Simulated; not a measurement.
# EuP across functionals

```yaml
crystal:
  lattice:
    - [0.00000, 2.95807, 2.95807]
    - [2.95807, 0.00000, 2.95807]
    - [2.95807, 2.95807, 0.00000]
  atoms:
    - { symbol: Eu, position: [0.00000, 0.00000, 0.00000] }
    - { symbol: P, position: [0.50000, 0.50000, 0.50000] }
```

Atoms are numbered in the order listed.

The conventional cell has a = 5.916 Å, b = 5.916 Å, c = 5.916 Å, α = 90.00°, β = 90.00°, γ = 90.00°. Eu (atom 1) has 6 P at 2.96 Å as nearest neighbours. P (atom 2) has 6 Eu at 2.96 Å as nearest neighbours.

The cell is the one relaxed in the Materials Project (mp-20300), not relaxed further here; entries there can be hypothetical.

Where the f shell is localised, expect the real compound to differ from this run without U.

The magnetic state is the one reached from the start moments; no search over orders was made, so it needn't be the ground state.

No spin–orbit coupling, which matters for the heavy atoms here.

One fixed cell is solved with several functionals by all-electron LAPW, scalar-relativistically. A positive pressure means that the functional wants a larger cell.

Sampling and basis: a Γ-centred 10×10×10 k mesh, Fermi–Dirac smearing of 0.05 eV, basis error target 0.25 meV/atom, spin-polarised from start moments Eu1 7 μB.

```
setting  P (GPa)  spin moment on Eu1 (μB)  lowest spin-up level at Γ above −25 eV, from the valence-band top or, without a gap, the Fermi level (eV)
 PBEsol    -4.29                     6.47                                                                                                     -19.18
    LDA    -6.12                     6.47                                                                                                     -19.16
 r²SCAN    -0.74                     6.51                                                                                                     -19.96
    PBE    -1.40                     6.47                                                                                                     -19.21
```

Time and hardware: 4 timed runs behind this (inputs of 2 atoms) took 64 s to 2.4 min of wall time each, on one thread (processor not recorded). The program was a development build.
